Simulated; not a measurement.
## MnPt (P4/mmm), a sublattice moved along a line

All numbers below come from an electronic-structure code, DFT PBEsol, scalar-relativistic, plane waves, PAW. The runs took a 420 eV cutoff, a Γ-centred 20×20×18 mesh and Gaussian smearing (0.15 eV). Spin–orbit coupling is left out, which matters for the heavy elements here. Collinear spins, started from moments 4.1, 0.5 μB in atom order; the magnetic state may not be the lowest. Energies are free energies at this smearing, counted from the undisturbed cell; pressure is positive in compression.

Zero of the scan (relaxed at this level; with this scan's settings it stands at -0.2 GPa; it needn't be the usual structure):

```
CELL_PARAMETERS angstrom
2.87608 0.00000 0.00000
0.00000 2.87608 0.00000
0.00000 0.00000 3.48793
ATOMIC_POSITIONS crystal
Mn 0.00000 0.00000 0.00000
Pt 0.50000 0.50000 0.50000
```

Every Mn atom is moved by x along the Cartesian unit vector (0.000, 1.000, 0.000); the cell and all other atoms stay fixed. The cell is metallic on the mesh throughout.

| x (Å) | ΔE (meV/cell) |
| --- | --- |
| -0.5000 | 605.0 |
| -0.2500 | 160.8 |
| 0.0000 | 0.0 |
| 0.3750 | 355.1 |

Cost: 4 of the runs behind this (PBEsol single point; inputs of 2 atoms) took 63 s to 3.1 min of wall time each, on one thread of Intel Xeon Platinum 8488C (Sapphire Rapids). The hosts were shared with other jobs. The program was a development build.
